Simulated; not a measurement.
# KMnF3 (Pm-3m): a series of runs

Runs on KMnF3. Level: PBEsol. Tasks: single point.

Everything below comes from runs of the program. Logs are shortened: lines on timing, memory, paths and dates and some standing lists are left out, and cuts for length are marked.

### 1 Starting point

It takes space group Pm-3m (No. 221, cubic). The conventional cell has a = 4.189 Å, b = 4.189 Å, c = 4.189 Å, α = 90.00°, β = 90.00°, γ = 90.00°. Mn (site symmetry m-3m) is surrounded by 6 F at 2.09 Å. K (site symmetry m-3m) is surrounded by 12 F at 2.96 Å. Around F (site symmetry 4/mmm) lie 2 Mn at 2.09 Å.

### 2 Single point, PBEsol, collinear spin, program default start

input.yaml

```yaml
crystal:
  lattice:
    - [4.1893, 0.0, 0.0]
    - [0.0, 4.1893, 0.0]
    - [0.0, 0.0, 4.1893]
  atoms:
    - { symbol: Mn, position: [0.0, 0.0, 0.0] }
    - { symbol: K, position: [0.5, 0.5, 0.5] }
    - { symbol: F, position: [0.0, 0.0, 0.5] }
    - { symbol: F, position: [0.0, 0.5, 0.0] }
    - { symbol: F, position: [0.5, 0.0, 0.0] }
hamiltonian:
  xc: pbesol
  pseudopotentials: { kind: paw }
magnetization:
  spin_polarized: true
  initial_magnetization: 0.0
  spin_locking: { lock_magnetization: hard }
kpoints:
  mp_grid: { grid: [5, 5, 5] }
scf:
  occupations: { method: fermi_dirac, width: 0.05 }
  lower_state_search: "off"
output:
  forces: true
  stress: true
  eigenvalues: true
```

Potentials or basis: built-in PAW.

Run with:

```bash
dft run input.yaml --threads 2 --pin off --max-ram 5632MiB --backend cpu --events-out ev --progress --plain --runs-dir out
```

Standard output:

```text
Warning: output.stress: scf.convergence.dr2_threshold = 1e-7 eV (the SCF's general default) is looser than the 5e-10 eV advised for a printed stress (1e-10 eV for each atom of the cell: 5). What an SCF threshold leaves in a stress goes as its square root, and in the free energy as the threshold itself, and one threshold admits the most on a small cell: of the crystals measured, under no hybrid functional and no lock of the moments, on runs that ended without the residual-converged pass, on stresses that held no estimate of that error, the worst erred by over 100 MPa in a component at 1e-7 eV an atom and by under 5 at 1e-10. Set scf.convergence.dr2_threshold to 5e-10 eV or tighter. The threshold is an SCF's pass mark: one that does not reach it within its budget of iterations ends unconverged, or closes short of it on a stop that the run arms, and scf.convergence.dr2_threshold's page says what that costs each kind of run
Warning: RAYON_NUM_THREADS=2 ignored (pool sized by the plan → 2); use --threads N
Engine: dft, aarch64-unknown-linux-gnu
Pseudopotentials: kind: paw
Pseudopotential: Mn, paw, valence charge 15, recommended cutoff 420 eV (normal), Mn.paw
Pseudopotential: K, paw, valence charge 9, recommended cutoff 420 eV (normal), K.paw
Pseudopotential: F, paw, valence charge 7, recommended cutoff 420 eV (normal), F.paw
Functional definition: PBEsol
  exchange = pbesol_x
  correlation = pbesol_c
Crystal: 5 atoms, lattice volume = 73.523 Å³
Basis set: ecut = 420 eV, 1419 PW (Γ), exchange–correlation on 60×60×60 points (8 copies of the dense FFT grid, shifted against one another)
Bands: 28, of which v1, the nominal top of the filled ones, is band 23 counted from 1 (22 counted from 0)
Symmetry: 48 space group operations
Space group: Pm-3m (ITA 221), of the structure as read, at distance tolerance 4.2e-5 Å
k-points: 10 of 125
Non-local potential: Mn, projectors of the file, l = 0: 3, l = 1: 2, l = 2: 3, l = 3: 1
Non-local potential: K, projectors of the file, l = 0: 3, l = 1: 2, l = 2: 2
Non-local potential: F, projectors of the file, l = 0: 2, l = 1: 2, l = 2: 1
PAW form: soft (Blöchl's): semilocal exchange-correlation on the pseudo side does not see the compensation charge
PAW frozen core: Mn, regenerated for the run's functional, and the local potential with it (the file was generated under x = pbe(κ = 0.804, μ = 0.2195149727645171), c = pbe(β = 0.06672455060314922))
PAW frozen core: K, regenerated for the run's functional, and the local potential with it (the file was generated under x = pbe(κ = 0.804, μ = 0.2195149727645171), c = pbe(β = 0.06672455060314922))
PAW frozen core: F, regenerated for the run's functional, and the local potential with it (the file was generated under x = pbe(κ = 0.804, μ = 0.2195149727645171), c = pbe(β = 0.06672455060314922))
PAW one-centre angular grid: Mn, 590 points (default); XC on 64 Gauss nodes
PAW one-centre angular grid: K, 110 points (default); XC on 64 Gauss nodes
PAW one-centre angular grid: F, 110 points (default); XC on 64 Gauss nodes
Initial density: superposition of atomic densities (chi_scale 0.1, normalization cell, long waves kept (reshape's long-wave potential 0.00 eV rms))
Initial wavefunctions: pseudopotential atomic-orbital guess
Functional: x = pbesol(κ = 0.804, μ = 0.12345679012345678), c = pbesol(β = 0.046)
SCF iter   1: F=—  HF=-7817.949832 eV  |F-HF|=—  |Δ(HF+E_count)|=         —  Δρ=3.26e-1 (↑3.26e-1 ↓3.26e-1)  dr2=3.12e2  dr2_m=0.00e0  M=0.000 μB ∫|m|=0.000 μB  β_m=0.30  ethr=3.10e-3  ⟨swp⟩=6.2  Hψ=1189  notcnv=0
preconditioner: auto → Kerker (q_TF=auto, 2.514 Å⁻¹)  [metal: Δε(μ)=0.035 eV  Ē_g=11.870 eV  σ=0.050 eV  W_gap=0.17  n_scr=18 (ndim 8)  ℏωp=25.6 eV  f_vac=0.013  D(μ)=8.16/eV (n_scr^D=92)]
spin=Collinear: Kerker preconditioning applied to the charge; magnetization (m = ρ↑ − ρ↓) channel mixes plain (no charge-response kernel on spin).
SCF iter   2: F=—  HF=-7791.749458 eV  |F-HF|=—  |Δ(HF+E_count)|=    2.62e1  Δρ=1.08e-1 (↑1.08e-1 ↓1.08e-1)  dr2=1.98e1  dr2_m=0.00e0  M=0.000 μB ∫|m|=0.000 μB  β_m=0.27  ethr=3.10e-3  ⟨swp⟩=4.2  Hψ=827  notcnv=0  defer=1
preconditioner: auto → Resta (q_TF=auto, 2.514 Å⁻¹)  ε∞=5.4  [insulator: Δε(μ)=0.170 eV  Ē_g=11.162 eV  σ=0.050 eV  W_gap=0.64  n_scr=18 (ndim 8)  ℏωp=23.3 eV  f_vac=0.005  D(μ)=7.50/eV (n_scr^D=92)  ε∞_Penn≈5.4]
spin=Collinear: Resta preconditioning applied to the charge; magnetization (m = ρ↑ − ρ↓) channel mixes plain (no charge-response kernel on spin).
SCF iter   3: F=—  HF=-7788.075722 eV  |F-HF|=—  |Δ(HF+E_count)|=    3.67e0  Δρ=5.20e-2 (↑5.20e-2 ↓5.20e-2)  dr2=3.38e0  dr2_m=0.00e0  M=0.000 μB ∫|m|=0.000 μB  β_m=0.63  ethr=3.10e-3  ⟨swp⟩=3.7  Hψ=679  notcnv=0  defer=1
SCF iter   4: F=—  HF=-7787.680311 eV  |F-HF|=—  |Δ(HF+E_count)|=   3.95e-1  Δρ=2.51e-2 (↑2.51e-2 ↓2.51e-2)  dr2=1.45e0  dr2_m=0.00e0  M=0.000 μB ∫|m|=0.000 μB  β_m=0.56  ethr=3.10e-3  ⟨swp⟩=3.7  Hψ=679  notcnv=0  defer=1
SCF iter   5: F=—  HF=-7787.443737 eV  |F-HF|=—  |Δ(HF+E_count)|=   2.37e-1  Δρ=1.25e-2 (↑1.25e-2 ↓1.25e-2)  dr2=4.11e-1  dr2_m=0.00e0  M=0.000 μB ∫|m|=0.000 μB  β_m=0.78  ethr=3.10e-3  ⟨swp⟩=2.2  Hψ=402  notcnv=0  defer=1
SCF iter   6: F=—  HF=-7787.342052 eV  |F-HF|=—  |Δ(HF+E_count)|=   1.02e-1  Δρ=2.13e-3 (↑2.13e-3 ↓2.13e-3)  dr2=1.82e-2  dr2_m=0.00e0  M=0.000 μB ∫|m|=0.000 μB  β_m=0.83  ethr=9.14e-4  ⟨swp⟩=3.1  Hψ=503  notcnv=0  defer=1
SCF iter   7: F=—  HF=-7787.338263 eV  |F-HF|=—  |Δ(HF+E_count)|=   3.79e-3  Δρ=1.53e-3 (↑1.53e-3 ↓1.53e-3)  dr2=6.09e-3  dr2_m=0.00e0  M=0.000 μB ∫|m|=0.000 μB  β_m=0.91  ethr=4.04e-5  ⟨swp⟩=3.0  Hψ=627  notcnv=0  defer=1
SCF iter   8: F=—  HF=-7787.337529 eV  |F-HF|=—  |Δ(HF+E_count)|=   7.33e-4  Δρ=7.41e-4 (↑7.41e-4 ↓7.41e-4)  dr2=1.45e-3  dr2_m=0.00e0  M=0.000 μB ∫|m|=0.000 μB  β_m=0.96  ethr=1.35e-5  ⟨swp⟩=2.2  Hψ=338  notcnv=0  defer=1
SCF iter   9: F=—  HF=-7787.337280 eV  |F-HF|=—  |Δ(HF+E_count)|=   2.49e-4  Δρ=2.71e-4 (↑2.71e-4 ↓2.71e-4)  dr2=2.25e-4  dr2_m=0.00e0  M=0.000 μB ∫|m|=0.000 μB  β_m=0.97  ethr=3.23e-6  ⟨swp⟩=1.9  Hψ=308  notcnv=0  defer=1
SCF iter  10: F=—  HF=-7787.337232 eV  |F-HF|=—  |Δ(HF+E_count)|=   4.77e-5  Δρ=2.46e-5 (↑2.46e-5 ↓2.46e-5)  dr2=2.39e-6  dr2_m=0.00e0  M=0.000 μB ∫|m|=0.000 μB  β_m=0.98  ethr=5.00e-7  ⟨swp⟩=2.1  Hψ=405  notcnv=0  defer=1
SCF iter  11: F=—  HF=-7787.337218 eV  |F-HF|=—  |Δ(HF+E_count)|=   1.38e-5  Δρ=4.89e-6 (↑4.89e-6 ↓4.89e-6)  dr2=6.31e-8  dr2_m=0.00e0  M=0.000 μB ∫|m|=0.000 μB  β_m=0.99  ethr=2.22e-10  ⟨swp⟩=4.5  Hψ=1325  notcnv=0
SCF iter  12: F=-7787.337218 eV  HF=-7787.337218 eV  |F-HF|=1.60e-9  |Δ(HF+E_count)|=   7.36e-9  Δρ=1.11e-6 (↑1.11e-6 ↓1.11e-6)  dr2=3.33e-9  dr2_m=0.00e0  M=0.000 μB ∫|m|=0.000 μB  ethr=1.40e-10  ⟨swp⟩=1.3  Hψ=853  notcnv=0
SCF 1 converged in 12 iterations: F = -7787.337218 eV  dr2 = 3.33e-9
SCF converged after 12 iterations
Stability checked in part: among states of this total moment the steps that led to this state did not find it unstable. No probe was made; neither looks for a lower state of another moment (fixed_total_moment; see scf.lower_state_search)
Magnetization: 0.0000 μB (22.5000 up, 22.5000 down)
Absolute magnetization: 0.0000 μB (∫|ρ↑−ρ↓|)
Spin contamination: 0.0000 ħ² per cell (⟨S²⟩ above its minimum at these occupations)
Per-site moments (μB) at R_I (Å): [(0.0, 0.8640431250000001), (0.0, 1.2219415058502314), (0.0, 0.8640431250000001), (0.0, 0.8640431250000001), (0.0, 0.8640431250000001)]
Free energy (F): -7787.337218 eV
Harris-Foulkes:  -7787.337218 eV  (|F-HF|=1.60e-9)
Internal energy: -7787.257202 eV  (E = F + TS)
E sigma→0 (E₀):  -7787.297210 eV
Entropy (-TS):   -0.080017 eV (-16.003 meV/atom)
Fermi energy:    7.056766 (↑ 7.056766, ↓ 7.056766) eV
--- Per-component energies (eV) ---
  E_band       = -527.280928
  E_kinetic    = 1170.936487
  E_local      = -4937.656608  (includes V_loc(G=0)·N_el)
  E_nonlocal   = 484.885029
  E_hartree    = 1945.739402
  E_xc         = -478.072959
  E_vxc        = -607.445218  (∫ρ·V_xc dr)
  E_paw        = -2615.810154  (= ΣΔE_a)
  E_vpaw       = -529.485566  (= ΣTr[D̂ρ^β])
  E_aug_tail   = 0.006038  (compensation charges beyond the density's cutoff)
  E_ewald      = -3357.689299
  E_core_change = 0.404863  (= ΣΔE_core)
  E_smearing   = -0.080017  (= −TS)
  E_closure    = -0.000000  (closes the sum)
  Σ components = -7787.337218   (vs F -7787.337218, Δ=0.00e0)
--- Forces (eV/Å), atoms counted from 1 ---
  atom   1  Mn    -0.00000000     0.00000000    -0.00000000
  atom   2  K      0.00000000    -0.00000000    -0.00000000
  atom   3  F      0.00000000     0.00000000    -0.00000000
  atom   4  F      0.00000000    -0.00000000     0.00000000
  atom   5  F      0.00000000    -0.00000000    -0.00000000
  max |Σ_I F_I| component: 3.37e-29 eV/Å
--- Stress (GPa, compression-positive) ---
      -11.198091       0.000000      -0.000000
        0.000000     -11.198091       0.000000
       -0.000000       0.000000     -11.198091
  P = ⅓ Tr σ = -11.1981 GPa (-111.981 kbar)
--- Band table (eV; the first three rows and the last of 20) ---
  k-point 0 ↑: bands = ["-71.9191", "-40.8364", "-40.8364", "-40.8364", "-23.2150", "-17.4509", "-17.0335", "-17.0335", "-6.7576", "-6.7576", "-6.7576", "0.1718", "0.1718", "0.1718", "1.7435", "1.7435", "1.7435", "1.8814", "1.8814", "1.8814", "6.4188", "6.4188", "6.4188", "6.9967", "6.9967", "8.7093", "12.3936", "12.3936"]
  k-point 1 ↑: bands = ["-71.9191", "-40.8375", "-40.8363", "-40.8363", "-23.2105", "-17.4146", "-17.0486", "-17.0319", "-6.7626", "-6.7477", "-6.7477", "-0.0079", "0.2093", "0.2093", "1.5471", "1.6291", "1.6291", "1.6835", "1.8256", "1.8256", "6.4295", "6.5933", "6.5933", "7.0006", "7.3297", "9.3494", "12.6455", "12.6573"]
  k-point 2 ↑: bands = ["-71.9191", "-40.8394", "-40.8363", "-40.8363", "-23.2033", "-17.3503", "-17.0783", "-17.0292", "-6.7705", "-6.7316", "-6.7316", "-0.3109", "0.2849", "0.2849", "1.1368", "1.4058", "1.4058", "1.5895", "1.7717", "1.7717", "6.4467", "6.8665", "6.8665", "7.0063", "7.7144", "10.8957", "12.3899", "13.1156"]
  k-point 9 ↓: bands = ["-71.9191", "-40.8392", "-40.8392", "-40.8392", "-23.1876", "-17.1229", "-17.0780", "-17.0780", "-6.8548", "-6.8548", "-6.8347", "-1.0868", "0.1298", "0.1298", "0.5819", "0.6635", "0.6635", "2.1411", "2.1411", "2.1868", "7.1637", "7.1735", "7.1735", "8.5602", "8.5602", "12.3075", "12.7046", "12.7046"]
```

Wall time 1.1 s (2 threads of Arm Neoverse V2, shared host); peak memory 0.28 GiB.

Results:

| Quantity | Value |
| --- | --- |
| Free energy | -7787.3372 eV |
| Pressure | -11.2 GPa |
| Net moment | 0.00 μB per cell |
| Absolute moment | 0.00 μB per cell |

Caveat: the pressure holds a Pulay correction of +0.5 GPa for the finite cutoff; the total moment is fixed, so each spin has its own Fermi level; the PAW data sets come from PBE, with cores solved anew for the run's functional, which leaves a small shift of forces and pressure; the thresholds are loose for stress.

### 3 Single point, PBEsol, collinear spin, ferromagnetic start

input.yaml, as its differences from that of step 2:

```diff
@@ -6,3 +6,3 @@
   atoms:
-    - { symbol: Mn, position: [0.0, 0.0, 0.0] }
+    - { symbol: Mn, position: [0.0, 0.0, 0.0], spin: 1.0 }
     - { symbol: K, position: [0.5, 0.5, 0.5] }
@@ -16,3 +16,3 @@
   spin_polarized: true
-  initial_magnetization: 0.0
+  initial_magnetization: 1.0
   spin_locking: { lock_magnetization: hard }
```

Potentials or basis: built-in PAW.

Run with:

```bash
dft run input.yaml --threads 2 --pin off --max-ram 5632MiB --backend cpu --events-out ev --progress --plain --runs-dir out
```

Wall time 2 s (2 threads of Arm Neoverse V2, shared host); peak memory 0.29 GiB.

The run converged. Its results:

* Free energy: -7787.5971 eV
* Pressure: -8.5 GPa
* Net moment: 1.00 μB per cell
* Absolute moment: 1.56 μB per cell
* Site moments: Mn +0.80; K -0.00; F +0.02 μB

Caveat: the pressure holds a Pulay correction of +0.5 GPa for the finite cutoff; the total moment is fixed, so each spin has its own Fermi level; a cell with one magnetic atom can't hold antiferromagnetic order, which such compounds often take; the PAW data sets come from PBE, with cores solved anew for the run's functional, which leaves a small shift of forces and pressure; the thresholds are loose for stress.

### 4 Single point, PBEsol, collinear spin, ferromagnetic start

input.yaml, as its differences from that of step 3:

```diff
@@ -6,3 +6,3 @@
   atoms:
-    - { symbol: Mn, position: [0.0, 0.0, 0.0], spin: 1.0 }
+    - { symbol: Mn, position: [0.0, 0.0, 0.0], spin: 2.0 }
     - { symbol: K, position: [0.5, 0.5, 0.5] }
@@ -16,3 +16,3 @@
   spin_polarized: true
-  initial_magnetization: 1.0
+  initial_magnetization: 2.0
   spin_locking: { lock_magnetization: hard }
```

Run with:

```bash
dft run input.yaml --threads 2 --pin off --max-ram 5632MiB --backend cpu --events-out ev --progress --plain --runs-dir out
```

Run time: 1.8 s. Hardware: 2 threads of Arm Neoverse V2, shared host; peak memory 0.3 GiB.

It converged, with:

- Free energy: -7787.9977 eV
- Pressure: -10.0 GPa
- Net moment: 2.00 μB per cell
- Absolute moment: 2.08 μB per cell
- Site moments: Mn +1.73; K -0.00; F +0.01 μB

Caveat: the pressure holds a Pulay correction of +0.5 GPa for the finite cutoff; the total moment is fixed, so each spin has its own Fermi level; a cell with one magnetic atom can't hold antiferromagnetic order, which such compounds often take; the PAW data sets come from PBE, with cores solved anew for the run's functional, which leaves a small shift of forces and pressure; the thresholds are loose for stress.

### 5 Single point, PBEsol, collinear spin, ferromagnetic start

input.yaml, as its differences from that of step 4:

```diff
@@ -6,3 +6,3 @@
   atoms:
-    - { symbol: Mn, position: [0.0, 0.0, 0.0], spin: 2.0 }
+    - { symbol: Mn, position: [0.0, 0.0, 0.0], spin: 3.0 }
     - { symbol: K, position: [0.5, 0.5, 0.5] }
@@ -16,3 +16,3 @@
   spin_polarized: true
-  initial_magnetization: 2.0
+  initial_magnetization: 3.0
   spin_locking: { lock_magnetization: hard }
```

Run with:

```bash
dft run input.yaml --threads 2 --pin off --max-ram 5632MiB --backend cpu --events-out ev --progress --plain --runs-dir out
```

It took 2.1 s on 2 threads of Arm Neoverse V2, shared host; peak memory 0.3 GiB.

Results (log left out):

```
Free energy     : -7788.6696 eV
Pressure        : -7.9 GPa
Net moment      : 3.00 μB per cell
Absolute moment : 3.06 μB per cell
Site moments    : Mn +2.58; K -0.00; F +0.02 μB
```

Caveat: the pressure holds a Pulay correction of +0.5 GPa for the finite cutoff; the total moment is fixed, so each spin has its own Fermi level; a cell with one magnetic atom can't hold antiferromagnetic order, which such compounds often take; the PAW data sets come from PBE, with cores solved anew for the run's functional, which leaves a small shift of forces and pressure; the thresholds are loose for stress.

### 6 Summary

```csv
spin,fixed moment (μB),pressure (GPa),moment (μB)
"collinear, program default start",0.0,-11.2,0.00
"collinear, ferromagnetic start",1.0,-8.5,1.00
"collinear, ferromagnetic start",2.0,-10.0,2.00
"collinear, ferromagnetic start",3.0,-7.9,3.00
```

Alike in all rows: task single point; level PBEsol; potentials or basis built-in PAW; cell as given; k mesh 5 × 5 × 5; cutoff (eV) 420; smearing fermi-dirac 0.05 eV.

Caveats: the total moment is fixed, so each spin has its own Fermi level; the PAW data sets come from PBE, with cores solved anew for the run's functional, which leaves a small shift of forces and pressure; the thresholds are loose for stress; a cell with one magnetic atom can't hold antiferromagnetic order, which such compounds often take (some runs).

Absolute energies hang on the potentials; compare differences alone.
